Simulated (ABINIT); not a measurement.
Runs of ABINIT 10.8.3 (patched build) on NbP. It takes space group I4_1md (No. 109, tetragonal). Conventional cell: a = 3.350 Å, b = 3.350 Å, c = 11.480 Å, α = 90.00°, β = 90.00°, γ = 90.00°. Nb (site symmetry 2mm) is surrounded by 6 P at 2.55 Å. P (site symmetry 2mm) is surrounded by 6 Nb at 2.55 Å. The cell is a database's computed one.

```tsv
task	level	potentials or basis	k mesh	cutoff (eV)	fine-grid cutoff	bands in the sums	broadening (eV)	scissor shift (eV)	tensor components	gap on the mesh (eV)	pressure (GPa)	largest force (eV/Å)
positron lifetime	PBEsol	JTH PAW PBE v2.0	8 × 8 × 8	435	870.764 eV	-	-	-	-	none	-6.6	0.02
single point	LDA	PseudoDojo NC SR LDA v0.4.1 standard	8 × 8 × 8	952	-	-	-	-	-	none	-	0.02
single point	PBEsol	PseudoDojo NC SR PBEsol v0.4.1 standard	8 × 8 × 8	1007	-	-	-	-	-	none	-6.6	0.02
optical spectrum	PBEsol	PseudoDojo NC SR PBEsol v0.4.1 standard	12 × 12 × 12	1007	-	30	0.15	0	[11, 33]	none	-6.7	0.02
positron lifetime	LDA	JTH PAW LDA v2.0	8 × 8 × 8	435	870.764 eV	-	-	-	-	none	(a)	0.02
```

Alike in all rows: no spin polarisation; cell as given; smearing fermi-dirac 0.05 eV.

Question: Estimate the missing entries.

Answer: (a) -9.8.

Caveats: the PAW basis is incomplete for the positron (some runs); the PAW data sets were made with another functional, which shifts forces and pressure a little (some runs); the intraband (Drude) term is left out (some runs); spectra need much finer meshes, so this one isn't converged (some runs); independent-particle spectra lack excitons (some runs).

A k mesh can miss the band edges, and the runs leave out spin-orbit coupling on Nb.

A gap of «none» marks a metal or a gap under the smearing width.

Cost: 5 timed runs behind this (inputs of 4 atoms) took 70 s to 12 min of wall time each (median 2.9 min), on 1 to 4 threads or MPI ranks of various AMD EPYC, Arm Neoverse and Intel Xeon processors. For example: PBEsol single point, 70 s on 4 MPI ranks; LDA single point, 12 min on one thread. Launch command of the longest: `abinit run.abi > log 2>&1`. The times give a sense of scale, and aren't a controlled comparison. The hosts were shared, so the times are rough.
